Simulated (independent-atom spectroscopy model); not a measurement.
k-ratios are calculated against notional pure-element standards by Monte Carlo with 8000 tracks; absorption is included, secondary fluorescence is not, and H to Be give no line.

Problem. At 5 keV and take-off angle 40° a compound of density 3.169 g/cm³ gives the k-ratios Sr Lα 0.538, Al Kα 0.216, Si Kα 0.229. It holds only these elements. What is its simplest formula?

Solution. The composition follows by iterating the matrix correction: SrAlSi, with mass fractions Sr 61.4 %, Al 18.9 %, Si 19.7 %. The matrix corrections, mass fraction over k-ratio, are Sr 1.14, Al 0.88, Si 0.86; the escaping fractions of the generated X-rays are Sr 0.96, Al 0.96, Si 0.95.

Run: 0.21 s of CPU time on 1 thread of Intel(R) Xeon(R) Processor @ 2.60GHz (shared host), peak memory 0.87 GiB. The time includes the standards where they had not yet been cached.
